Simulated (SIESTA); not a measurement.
**TaSe2 under changes of volume**

One of the cells (23.469 Å³/atom); the others are scaled copies at fixed shape and fractional positions:

```xyz
3
Lattice="3.5098 0.0000 0.0000 -1.7549 3.0396 0.0000 0.0000 0.0000 6.5996" Properties=species:S:1:pos:R:3 pbc="T T T"
Ta    0.0000    0.0000    0.0000
Se    0.0000    2.0264    1.6275
Se    1.7549    1.0132    4.9721
```

The cell is a database's computed one.

* Program: SIESTA 5.4.2
* Functional: LDA
* Potentials or basis: PseudoDojo 0.4 standard (LDA files)
* Basis: DZP (energy shift 0.003 Ry; two zetas on semicore shells)
* Grid cutoff: 800 Ry
* Energy shift: 0.003 Ry
* k mesh: 9 × 9 × 4
* Occupations: fermi-dirac, width 0.05 eV
* Spin: no spin polarisation

```csv
volume (Å³/atom),energy over the lowest point (meV/atom),pressure (GPa),largest force (eV/Å)
22.061,9.40,4.3,1.213
22.531,0.92,1.6,0.855
23.000,0.00,-0.9,0.526
23.469,5.88,-3.0,0.219
23.939,17.86,-5.0,0.061
24.408,?,?,?
24.878,57.55,-8.4,0.570
```

**Question.** What does the run at 24.408 Å³/atom give?

**Answer.** Energy over the lowest point 35.26 meV/atom; pressure -6.8 GPa; largest force 0.324 eV/Å.

Worked out: A Birch-Murnaghan fit of order 3 (a polynomial in V^(-2/3)) to the other rows has its minimum at 22.82 Å³/atom with B0 = V·E''(V) = 117 GPa and B' = 4.4 at fixed shape and positions, which overstates the stiffness. It gives 35.24 meV/atom at 24.408 Å³/atom, against the run's 35.26, and -dE/dV = -6.8 GPa, against -6.8.

Energies are extrapolated to zero smearing.

Caveats: short orbitals over semicore shells can move pressures by several GPa; the basis of atomic orbitals isn't converged, which shifts pressures, moduli and gaps; forces of over 1 eV/Å show positions far from the minimum, so gaps and moduli don't describe the material at rest (some runs).

Cost: 7 timed runs behind this (LDA single point; inputs of 3 atoms) took 2.3 to 3.1 min of wall time each (median 2.6 min), on one thread of Intel Xeon at 2.5 GHz (Skylake/Cascade Lake). Launch command of the longest: `siesta TaSe2.fdf > TaSe2.out 2>&1`. The hosts were shared with other jobs, which can slow a run.
